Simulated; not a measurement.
# Exchange in CoCu$_{2}$SiS$_{4}$ by functional

```yaml
crystal:
  lattice:
    - [-5.26440, 5.26440, 10.31600]
    - [2.63220, -2.63220, 5.15800]
    - [2.63220, 2.63220, -5.15800]
  atoms:
    - { symbol: Co, position: [0.00000, 0.00000, 0.00000] }
    - { symbol: Si, position: [0.25000, 0.50000, 0.00000] }
    - { symbol: Cu, position: [0.37500, 0.25000, 0.50000] }
    - { symbol: Cu, position: [0.12500, 0.75000, 0.50000] }
    - { symbol: S, position: [0.19655, 0.39310, 0.53960] }
    - { symbol: S, position: [0.30345, 0.14650, 0.00000] }
    - { symbol: S, position: [0.42675, 0.85350, 0.46040] }
    - { symbol: S, position: [0.07325, 0.60690, 0.00000] }
    - { symbol: Co, position: [0.50000, 0.00000, 0.00000] }
    - { symbol: Si, position: [0.75000, 0.50000, 0.00000] }
    - { symbol: Cu, position: [0.87500, 0.25000, 0.50000] }
    - { symbol: Cu, position: [0.62500, 0.75000, 0.50000] }
    - { symbol: S, position: [0.69655, 0.39310, 0.53960] }
    - { symbol: S, position: [0.80345, 0.14650, 0.00000] }
    - { symbol: S, position: [0.92675, 0.85350, 0.46040] }
    - { symbol: S, position: [0.57325, 0.60690, 0.00000] }
```

The same starts (parallel, antiparallel patterns that fit this cell, and no moments) were run with plane-wave PAW DFT (atoms fixed, collinear spin, no spin-orbit coupling; 3×6×6 Γ-centred mesh, fermi-dirac occupations of width 0.050 eV) at these levels: PBE, 420 eV; PBE with U_eff = 3.3 eV on Co d (all-electron-ortho-atomic projectors), 420 eV.

Q: How do order, exchange and moments depend on the level?

A: The runs give, at zero smearing:

```tsv
level	lowest state	mean moment on Co (μB)	parallel less best compensated antiparallel (meV per Co)	gain over no moments (meV per Co)
PBE	antiparallel, compensated	2.14	+40	875
PBE + U	antiparallel, compensated	2.40	+16	1983
```

Site moments are taken in small spheres that don't touch (radius about 0.4 of the atom's shortest bond), so those of the magnetic atoms read low. Both levels favour antiparallel moments: the difference runs from +16 to +40 meV per Co. The moment grows from 2.14 μB under PBE to 2.40 μB under PBE + U.

The cell is that of a Crystallography Open Database entry, unchanged but doubled along one cell vector so that moments can oppose.

Caveats: only orders that fit this cell were tried, so the true order may need a larger cell or canted moments; atoms and cell are held at the entry's values; differences under about 5 meV per magnetic atom weren't tested against a denser mesh or another U, and are taken as unresolved; the U is a value in common use, not computed for this crystal; the state without moments isn't the paramagnet, so the last column is no ordering energy, and a U inflates it.
